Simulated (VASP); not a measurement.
# ZnO: 2 changes to a working input (energy and pressure at two fixed cells)

ZnO, P1 (no. 1), 4 atoms in the cell. revTPSS; PAW potentials Zn, O (PBE set).

The cell is changed on purpose: last atom moved by 0.05 Å along a1+a2+a3.

This input works:

INCAR:
```
SYSTEM = ZnO
ALGO = Normal
EDIFF = 1E-7
ENCUT = 520
GGA_COMPAT = .FALSE.
ISIF = 2
ISMEAR = 0
KPAR = 4
LASPH = .TRUE.
LCHARG = .FALSE.
LMAXTAU = 6
LMIXTAU = .TRUE.
LREAL = .FALSE.
LWAVE = .FALSE.
METAGGA = RTPSS
NBANDS = 26
NELM = 150
PREC = Accurate
SIGMA = 0.02
```

KPOINTS:
```
Automatic mesh
0
Gamma
  6 6 4
  0 0 0
```

POSCAR.step1:
```
ZnO
1.0
    3.2814814587      0.0000000000      0.0000000000
   -1.6407407294      2.8418463053      0.0000000000
    0.0000000000      0.0000000000      5.2572540255
Zn O
2 2
Direct
    0.6666666700      0.3333333300      0.0000000000
    0.3333333300      0.6666666700      0.5000000000
    0.3333333300      0.6666666700      0.8790100000
    0.6748145500      0.3414812200      0.3871578800
```

POSCAR.step2:
```
ZnO
1.0
    3.2493080000      0.0000000000      0.0000000000
   -1.6246540000      2.8139832727      0.0000000000
    0.0000000000      0.0000000000      5.2057090000
Zn O
2 2
Direct
    0.6666666700      0.3333333300      0.0000000000
    0.3333333300      0.6666666700      0.5000000000
    0.3333333300      0.6666666700      0.8790100000
    0.6748145500      0.3414812200      0.3871578800
```

Commands (each step's output is kept before the next begins):
```
cat potpaw_PBE.64/Zn/POTCAR potpaw_PBE.64/O/POTCAR > POTCAR
cp POSCAR.step1 POSCAR
mpirun -np 4 vasp_std > vasp.out
rm WAVECAR CHG
cp POSCAR.step2 POSCAR
mpirun -np 4 vasp_std > vasp.out
```

Change A:

```
- NELM = 150
+ NELM = 5
```

Change B:

```
(all steps)
- ENCUT = 520
+ ENCUT = 150
```

How does each of the changed runs end?

## Answer

- A: The electronic loop stops at its limit of 5 steps (NELM) without converging; the working input needs 20. Too few electronic steps.
- B: The run ends normally, but its results are wrong: pressure -584.91 in place of 0.80 GPa; energy difference 188.7 in place of -0.7 meV/atom; gap on the mesh 0.244 in place of 0.685 eV. Cutoff far too low.

NELM ends the electronic loop before EDIFF is reached. The energy and forces of such a run aren't to be used.

The working inputs serve as the yardstick here. Their own meshes and cutoffs needn't be converged.

Run times: 4 timed runs behind this (inputs of 4 atoms; 1 unconverged or failed) lasted 14 s to 2.5 h of wall time each, on 4 MPI ranks of Intel Xeon 6975P-C (Granite Rapids). Among them: revTPSS relaxation, 2.5 h. The hosts were shared, so the times are rough.
